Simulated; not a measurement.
# SnSeS: the effect of functional

Crystal: SnSeS.

```xyz
3
Lattice="3.8097 0.0000 0.0000 -1.9048 3.2993 0.0000 0.0000 0.0000 6.4478" Properties=species:S:1:pos:R:3 pbc="T T T"
Sn    0.0000    2.1995    0.0493
Se    0.0000    0.0000    4.8855
S     1.9048    1.0998    1.5129
```

The cell comes from a database or a generator and needn't be the stable form of this composition.

The cell isn't the ideal one: volume scaled by 1.04.

Alike in all runs:

```yaml
Program: an electronic-structure code
Task: single point
Potentials_or_basis: built-in PAW
k_mesh: 8 × 8 × 4
Occupations: fermi-dirac, width 0.05 eV
Spin: no spin polarisation
```

```csv
functional,cutoff,gap on the mesh (eV),pressure (GPa),largest force (eV/Å)
LDA,420 eV (not typed: the program's choice for these potentials),0.78,-4.5,0.43
PBEsol,420 eV (not typed: the program's choice for these potentials),0.86,-3.0,0.31
r2SCAN,500 eV (not typed: the program's choice for these potentials),?,?,?
```

What does the run with functional r2SCAN give?

gap on the mesh 1.21 eV; pressure -2.6 GPa; largest force 0.38 eV/Å.

Caveats: spin-orbit coupling is left out, which moves the levels of the heavy elements; the PAW data sets come from PBE, with cores solved anew for the run's functional, which leaves a small shift of forces and pressure; this functional lacks dispersion, which binds the layers, so the pressure and a relaxed spacing across them are unreliable (some runs).

A k mesh can miss the band edges.

Wall-clock times with 3 atoms in the input: LDA single point, 3.5 s; PBEsol single point, 5.1 s; r2SCAN single point, 7.2 s. They ran on one thread of Intel Xeon at 2.3 GHz. Launch command: `dft run input.yaml --threads 1 --pin off --max-ram 3584MiB --backend cpu --events-out ev --progress --plain --runs-dir out`. The times give a sense of scale, and aren't a controlled comparison. The hosts were shared, so the times are rough. The program was a development build.
